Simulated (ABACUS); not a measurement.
## Au: equation of state with RPBE

Au:

```
Au
1.0
     0.00000    2.03500    2.03500
     2.03500    0.00000    2.03500
     2.03500    2.03500    0.00000
Au
1
Direct
  0.00000 0.00000 0.00000
```

* Program: ABACUS 3.10.1
* Task: equation of state
* Functional: RPBE
* Potentials or basis: SPMS ONCV 1.0 PBE
* Cutoff: 1034 eV
* Density cutoff: 4136 eV
* Basis: plane waves
* k mesh: 9 × 9 × 9
* Occupations: fermi-dirac, width 0.05 eV
* Spin: no spin polarisation
* Radial cutoff of the potentials (pseudo_rcut): 10 bohr
* SCF threshold on the density: 1e-08
* Max SCF steps: 100
* Eigensolver: dav
* Mixing: broyden
* Mixing share: 0.7
* Symmetry key: 1
* Bands: 14

* Equilibrium volume: 18.50 Å³/atom (rough: see the caveat)
* Bulk modulus: 124 GPa (rough)

Energy against volume, from the lowest point:
| volume (Å³/atom) | energy (meV/atom) |
| --- | --- |
| 15.843 | 202.91 |
| 16.518 | 98.21 |
| 17.192 | 33.52 |
| 17.866 | 0.00 |

All runs of the series together: 11 s on 4 threads of Intel(R) Xeon(R) Platinum 8488C (Sapphire Rapids), with other jobs on the host.

Caveat: the minimum lies near or beyond the end of the volumes run; the potentials were made for another functional, which shifts forces and pressure. The run has no spin-orbit coupling, so splittings on Au are missing.
